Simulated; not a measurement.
Te on a Se site in SnSe

These are results of DFT PBE, scalar-relativistic, plane waves, PAW, not measurements. Run with 420 eV cutoff, 2×2×2 k-mesh, Gaussian smearing of 0.01 eV, collinear spin in charge +1, -1 alone.

Host crystal, relaxed:

```xyz
8
Lattice="11.7848 0.0000 0.0000 0.0000 4.2054 0.0000 0.0000 0.0000 4.5673" Properties=species:S:1:pos:R:3 pbc="T T T"
Sn    7.3205    3.1540    1.7520
Sn   10.3566    1.0513    4.0357
Sn    4.4643    1.0513    2.8153
Sn    1.4281    3.1540    0.5316
Se    1.7106    1.0513    2.3929
Se    7.6029    1.0513    4.4581
Se    4.1818    3.1540    0.1092
Se   10.0742    3.1540    2.1744
```

Supercell of 32 atoms, rows in host cell vectors: 0 0 2; 0 -2 -1; 1 0 0. Atoms relax at the host's cell, keeping the symmetry that the supercell leaves at the site. The cell is small, so energies carry finite-size errors of tenths of an eV. The host's Kohn–Sham gap is 0.62 eV. Atoms are taken from and returned to the elements' standard states. Charged cells are corrected for image charges with the computed static dielectric tensor (mean 36.3) and aligned with the host's potential at far atoms (alignment terms reach 0.15 eV). No band-filling term is added, and the Fermi level counts from the host's valence band top.

Spin-orbit coupling is left out, which matters for the bands and energies of heavy elements.

Defect: Te on a Se site set at (0.145, 0.250, 0.524) of the host cell. Before relaxation its nearest neighbours are 1 Sn at 2.79 Å, 2 Sn at 2.82 Å.

| charge | E_f at the valence band top (eV) | over the neutral state (eV) | moment (μB) | largest move (Å) | atoms near the site |
| --- | --- | --- | --- | --- | --- |
| +1 | 0.66 | 0.19 | 0.18 | 0.15 | 2 Sn at 2.99 Å, 1 Sn at 3.02 Å, 2 Sn at 3.40 Å |
| 0 | 0.47 | 0.00 | 0.00 | 0.17 | 1 Sn at 2.97 Å, 2 Sn at 2.98 Å, 2 Sn at 3.42 Å |
| -1 | 1.31 | 0.84 | 0.16 | 0.21 | 1 Sn at 2.97 Å, 2 Sn at 3.00 Å, 2 Sn at 3.42 Å |

Among the charges computed the stable one is 0 at the valence band top and stays so across the gap. In charge +1, -1 the extra carrier would gain by moving to a band edge of the host, so it isn't bound in the gap. In charge +1, -1 the cell has partly filled bands: a level of the defect may be part filled, the carrier may sit in the host's bands, or levels may cross between the k points, so transitions that involve it are doubtful. Fractional moments come from partly filled bands of the small cell.

Timing: 7 of the runs behind this (inputs of 2 to 32 atoms) took 6.6 s to 4.8 min of wall time each (median 30 s), on 1 to 4 threads of Arm Neoverse V2 or Intel Xeon 6975P-C (Granite Rapids), where recorded. Of these: PBE single point, 30 s on 4 threads; PBE relaxation (3 runs), 94 s to 4.8 min each on 4 threads. Launch command of the longest: `dft run input.yaml --threads 4 --pin off --max-ram 10240MiB --backend cpu --events-out ev --progress --plain --runs-dir out`. Each time covers all that its run computed. Some machines were shared, so the times are rough. The program was a development build.
